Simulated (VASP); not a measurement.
Sc3AlC: equation of state with PBE

The system is Sc3AlC.

```
Sc Al C
1.0
     4.50949    0.00000    0.00000
     0.00000    4.50949    0.00000
     0.00000    0.00000    4.50949
Sc Al C
3 1 1
Direct
  0.50000 0.00000 0.50000
  0.50000 0.50000 0.00000
  0.00000 0.50000 0.50000
  0.00000 0.00000 0.00000
  0.50000 0.50000 0.50000
```

The cell comes from a database or a generator and needn't be the stable form of this composition.

```json
{
 "Program": "VASP 6.6.1",
 "Task": "equation of state",
 "Functional": "PBE",
 "Potentials or basis": "VASP PAW PBE potentials, release 64 (Sc_sv, Al, C)",
 "Cutoff": "520 eV",
 "k mesh": "6 × 6 × 6",
 "Occupations": "fermi-dirac, width 0.05 eV",
 "Spin": "no spin polarisation"
}
```

```
Equilibrium volume                      : 18.38 Å³/atom
Bulk modulus                            : 100 GPa
Pressure derivative of the bulk modulus : 3.9
```

Energy against volume, from the lowest point:
```
volume (Å³/atom)  energy (meV/atom)
          17.240              24.69
          17.607              10.99
          17.974               2.94
          18.341               0.00
          18.707               1.70
          19.074               7.60
          19.441              17.30
```

All runs of the series together: 5.4 min on 1 thread of Intel(R) Xeon(R) 6975P-C (Granite Rapids), with other jobs on the host.
